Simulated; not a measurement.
Starting structure of a cell relaxation (symmetry kept):

Space group Pnnm (No. 58). a = 5.825 Å, b = 6.273 Å, c = 2.998 Å, α = 90.00°, β = 90.00°, γ = 90.00°
```tsv
atom	site	symmetry	x	y	z
Ge	4g	..m	0.1693	0.6277	0.0000
Pt	2a	..2/m	0.0000	0.0000	0.0000
```

The calculation used an electronic-structure code, DFT PBEsol, scalar-relativistic, plane waves, PAW.

Settings: cutoff 420 eV, Γ-centred mesh 6×6×12 on the computed 6-atom cell, Gaussian smearing of 0.10 eV; no spin polarisation.

Task: What does it relax to?

Result: The volume falls by 0.81 Å³/atom to 17.45 Å³/atom, and the energy falls by 13.4 meV/atom. Final structure:
```
Ge Pt
1.0
     5.77442    0.00000    0.00000
     0.00000    6.20922    0.00000
     0.00000    0.00000    2.91953
Ge Pt
4 2
Cartesian
  0.9647 3.9013 0.0000
  4.8098 2.3079 0.0000
  1.9225 0.7967 1.4598
  3.8519 5.4125 1.4598
  0.0000 0.0000 0.0000
  2.8872 3.1046 1.4598
```

Course of the relaxation (steps run on the plane waves of an earlier cell, and the basis is chosen afresh near the end, so energy and pressure can step there; trial steps that raised the energy were taken back; energies are free energies):

| step | E − E_final (meV/atom) | largest force component (eV/Å) | P (GPa) | V (Å³/atom) |
| --- | --- | --- | --- | --- |
| 1 | 13.4 | 0.090 | -5.25 | 18.26 |
| 2 | 6.7 | 0.268 | 4.23 | 16.98 |
| 3 | -0.1 | 0.021 | -0.34 | 17.51 |
| 4 | -0.2 | 0.002 | 0.01 | 17.45 |
| 5 | -0.2 | 0.002 | 0.00 | 17.45 |
| 6 | 0.0 | 0.002 | 0.01 | 17.45 |

Spin–orbit coupling is left out, which can shift energies with elements as heavy as these.

Cost: 1 run of about 1.3 core-minutes, on AMD EPYC 9R45 (Zen 5) (shared hosts).